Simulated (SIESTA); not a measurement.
TlCl:

```
Tl Cl
1.0
     3.83400    0.00000    0.00000
     0.00000    3.83400    0.00000
     0.00000    0.00000    3.83400
Tl Cl
1 1
Direct
  0.00000 0.00000 0.00000
  0.50000 0.50000 0.50000
```

Base run:

- Program: SIESTA 5.4.2
- Functional: LDA
- Potentials or basis: PseudoDojo 0.4 standard (LDA files)
- Basis: DZP (energy shift 0.003 Ry; two zetas on semicore shells)
- Grid cutoff: 800 Ry
- Energy shift: 0.003 Ry
- k mesh: 7 × 7 × 7
- Occupations: fermi-dirac, width 0.05 eV
- Spin: no spin polarisation

Its results: pressure -3.1 GPa.

Q: The run is repeated on the same cell with these changes: functional from LDA to PBE; potentials or basis from PseudoDojo 0.4 standard (LDA files) to PseudoDojo 0.4 standard (PBE files). What comes out?

A: Pressure 1.2 GPa.

Caveats: the basis of atomic orbitals isn't converged, which shifts pressures, moduli and gaps; the basis holds too few empty states to meet the f-sum rule, so the spectrum is short of weight at high energy (some runs).

Timing: of two timed runs behind this (inputs of 2 atoms), the shorter took 56 s of wall time and the longer 73 s, on one thread of Arm Neoverse V2. Of these: LDA band structure, 56 s. Launch command of the longer: `siesta < TlCl.fdf > TlCl.out 2>&1`. The hosts were shared with other jobs, which can slow a run.
